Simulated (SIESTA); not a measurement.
# TiAu under changes of volume

One of the cells (17.588 Å³/atom); the others are scaled copies at fixed shape and fractional positions:

```
CELL_PARAMETERS angstrom
2.98648 0.00000 0.00000
-1.49324 2.58636 0.00000
0.00000 0.00000 4.55402
ATOMIC_POSITIONS crystal
Au 0.33333 0.66667 0.50000
Ti 0.00000 0.00000 0.00000
```

Measurements of this composition are mostly on another form, of space group No. 51.

```yaml
Program: SIESTA 5.4.2
Functional: LDA
Potentials_or_basis: PseudoDojo 0.4 standard (LDA files)
Basis: DZP (energy shift 0.003 Ry; two zetas on semicore shells)
Grid_cutoff: 800 Ry
Energy_shift: 0.003 Ry
k_mesh: 10 × 10 × 6
Occupations: fermi-dirac, width 0.05 eV
Spin: no spin polarisation
```

```csv
volume (Å³/atom),energy over the lowest point (meV/atom),pressure (GPa)
16.533,0.00,-3.1
16.884,10.49,-6.2
17.236,27.18,-8.8
17.588,49.17,-11.0
17.940,75.73,-13.0
18.291,106.53,-14.8
18.643,?,?
```

**Question.** What does the run at 18.643 Å³/atom give?

**Answer.** Energy over the lowest point 140.90 meV/atom; pressure -16.3 GPa.

Worked out: A Birch-Murnaghan fit of order 3 (a polynomial in V^(-2/3)) to the other rows has its minimum at 16.18 Å³/atom, just outside them, with B0 = V·E''(V) = 163 GPa and B' = 4.8 at fixed shape and positions, which overstates the stiffness. It gives 140.95 meV/atom at 18.643 Å³/atom, against the run's 140.90, and -dE/dV = -16.4 GPa, against -16.3.

Energies are extrapolated to zero smearing.

Caveats: short orbitals over semicore shells can move pressures by several GPa; the basis of atomic orbitals isn't converged, which shifts pressures, moduli and gaps.

Run times: 7 timed runs behind this (LDA single point; inputs of 2 atoms) took 67 to 80 s of wall time each (median 72 s), on one thread of Arm Neoverse V1. Launch command of the longest: `siesta < TiAu.fdf > TiAu.out 2>&1`. The hosts were shared, so the times are rough.
